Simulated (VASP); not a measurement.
**CrTe: single point with PBE**

CrTe:

```
Te Cr
1.0
     0.00000    2.86047    2.86047
     2.86047    0.00000    2.86047
     2.86047    2.86047    0.00000
Te Cr
1 1
Direct
  0.50000 0.50000 0.50000
  0.00000 0.00000 0.00000
```

The cell comes from a database or a generator and needn't be the stable form of this composition.

| Item | Value |
| --- | --- |
| Program | VASP 6.6.1 |
| Task | single point |
| Functional | PBE |
| Potentials or basis | VASP PAW PBE potentials, release 64 (Te, Cr_pv) |
| Cutoff | 520 eV |
| k mesh | 8 × 8 × 8 |
| Occupations | fermi-dirac, width 0.05 eV |
| Spin | collinear spin, ferromagnetic start |
| Starting moments | [0.0, 3.0] μB |
| Further INCAR settings | ALGO = Normal; EDIFF = 1e-07; NBANDS = 20 |

```yaml
Pressure: 0.0 GPa
Band_gap_on_the_k_mesh: none (metal or under the smearing width)
Net_moment: 3.99 μB per cell
Site_moments: Te -0.12; Cr +3.72 μB
Valence_electrons_inside_the_program's_atomic_spheres: Te 3.44; Cr 10.52
```

Levels at points of the mesh, in eV from the Fermi level:
Spin up:
```
           k point  band 9  band 10  band 11  band 12  band 13  band 14
(0.00, 0.00, 0.00)   -1.57    -0.61    -0.61    -0.61     2.67     6.06
(0.50, 0.00, 0.00)   -1.32    -1.11     2.00     2.00     2.78     4.43
(0.50, 0.50, 0.00)   -1.31    -1.17    -1.17    -0.62     0.62     4.92
```
Spin down:
```
           k point  band 5  band 6  band 7  band 8  band 9  band 10
(0.00, 0.00, 0.00)   -0.62   -0.62   -0.62    1.11    1.11     1.19
(0.50, 0.00, 0.00)   -5.75   -2.42   -2.42    2.15    2.15     2.28
(0.50, 0.50, 0.00)   -5.01   -2.51   -2.51   -0.06    1.53     1.61
```

Wall time 40 s on 1 thread of AMD EPYC 9R14 (Zen 4), with other jobs on the host, peak memory 0.18 GiB.

Caveat: a cell with one magnetic atom can't hold antiferromagnetic order, which such compounds often take. Spin-orbit coupling is left out, which matters for the levels of Te.
